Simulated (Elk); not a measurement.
Runs of Elk 11.2.3 (patched build) on YN. The structure is cubic, space group Fm-3m (No. 225). Conventional cell: a = 4.877 Å, b = 4.877 Å, c = 4.877 Å, α = 90.00°, β = 90.00°, γ = 90.00°. Around Y (site symmetry m-3m) lie 6 N at 2.44 Å. Around N (site symmetry m-3m) lie 6 Y at 2.44 Å. 

```csv
task,level,potentials or basis,tasks,muffin-tin radii,gmaxvr,lmaxapw,nxlo,rgkmax,gap on the mesh (eV),V0 of scaled cells (Å³/atom),B0 (GPa)
single point,PBE,APW+lo converged,"[0, 33, 43, 53]","Y 2.55, N 1.76 bohr",20,10,2,10,0.24,-,-
equation of state,PBE,APW+lo converged,-,"Y 2.55, N 1.76 bohr",20,10,2,10,-,14.76,159
equation of state,PBEsol,APW+lo converged,-,"N 1.76, Y 2.55 bohr",20,10,2,10,-,(b),171
band structure,LDA,APW+lo,"[0, 21]","N 1.76, Y 2.55 bohr",14,9,-,8,0.14,-,-
band structure,PBE,APW+lo,"[0, 21]","Y 2.55, N 1.76 bohr",14,9,-,8,0.24,-,-
single point,PBEsol,APW+lo converged,"[0, 33, 43, 53]","N 1.76, Y 2.55 bohr",20,10,2,10,0.16,-,-
band structure,PBEsol,APW+lo,"[0, 21]","N 1.76, Y 2.55 bohr",14,9,-,8,0.16,-,-
equation of state,LDA,APW+lo converged,-,"N 1.76, Y 2.55 bohr",20,10,2,10,-,(a),182
```

Alike in all rows: no spin polarisation; cell as given; k mesh 9 × 9 × 9; smearing fermi-dirac 0.05 eV.

Estimate the missing entries.

(a) 14.00; (b) 14.32.

Caveats: an odd mesh through Γ misses points on the zone boundary, where band edges often lie (some runs).

A k mesh can miss the band edges, and the runs leave out spin-orbit coupling on Y.

Not every run made on this cell is shown here.

Time and hardware: 8 timed runs behind this (inputs of 2 atoms) needed 6.1 s to 4 min of wall time each (median 25 s), on 2 to 4 threads of various AMD EPYC and Arm Neoverse processors. For example: LDA band structure, 6.1 s on 4 threads; PBE band structure, 11 s on 2 threads; PBE single point (2 runs), 27 s to 2.7 min each on 4 threads; PBEsol equation of state, 4 min on 2 threads. The times give a sense of scale, and aren't a controlled comparison. The hosts were shared with other jobs.
